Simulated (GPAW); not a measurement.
CaF3:

```xyz
4
Lattice="-1.8994 1.8994 3.2227 1.8994 -1.8994 3.2227 1.8994 1.8994 -3.2227" Properties=species:S:1:pos:R:3 pbc="T T T"
Ca    0.0000    0.0000    0.0000
F     0.0000    0.0000    3.2227
F     1.8994    0.0000    1.6113
F     0.0000    1.8994    1.6113
```

The cell comes from a database or a generator and needn't be the stable form of this composition.

Base run:

| Quantity | Value |
| --- | --- |
| Program | GPAW 26.7.0 |
| Functional | PBEsol |
| Potentials or basis | PAW data sets generated in the run's folder for this functional |
| Cutoff | 600 eV |
| Basis | pw |
| k mesh | 8 × 8 × 8 |
| Occupations | fermi-dirac, width 0.05 eV |
| Spin | no spin polarisation |

Its results: band gap on the k mesh none (metal or under the smearing width); pressure -3.5 GPa.

Problem. The run is repeated on the same cell with these changes: functional from PBEsol to LDA; potentials or basis from PAW data sets generated in the run's folder for this functional to the program's PAW data sets (release 1.2.1) made for this functional. What comes out?

Solution. Band gap on the k mesh none (metal or under the smearing width); pressure -9.0 GPa.

Caveats: the cutoff is short for stress and forces, so pressures can be off by a GPa or more; an odd number of electrons without spin polarisation forces a metal; a magnetic or distorted state may lie lower.

Not every run made on this cell is shown here.

Wall time of the runs with 4 atoms in the input: LDA single point, 50 s; PBEsol single point, 58 s. They ran on one thread of Arm Neoverse V2. The times give a sense of scale, and aren't a controlled comparison. The hosts were shared with other jobs, which can slow a run.
